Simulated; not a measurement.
Crystal: Al2Ru.

```xyz
3
Lattice="-1.5604 1.5604 4.2218 1.5604 -1.5604 4.2218 1.5604 1.5604 -4.2218" Properties=species:S:1:pos:R:3 pbc="T T T"
Ru    0.0000    0.0000    0.0000
Al    0.0000    0.0000    2.8776
Al    0.0000    0.0000    5.5660
```

The cell comes from a database or a generator and needn't be the stable form of this composition.

Base run:

| Quantity | Value |
| --- | --- |
| Program | unnamed code |
| Functional | LDA |
| Potentials or basis | all-electron LAPW, scalar-relativistic |
| Cutoff | 223 eV (chosen from the basis error) |
| Basis error allowed | 0.002 eV/atom |
| k mesh | 12 × 12 × 12 |
| Occupations | fermi-dirac, width 0.05 eV |
| Spin | no spin polarisation |

Its results: pressure -4.6 GPa; largest force 0.133 eV/Å.

**Question.** The run is repeated on the same cell with these changes: functional from LDA to r2SCAN. What comes out?

**Answer.** Pressure 0.2 GPa; largest force 0.018 eV/Å.

Wall times with 3 atoms in the input: LDA band structure, 27 s; r2SCAN band structure, 31 s. They ran on 2 threads of AMD EPYC 7R43 (Zen 3). This isn't a like-for-like benchmark. The hosts were shared, so the times are rough. The program was a development build.
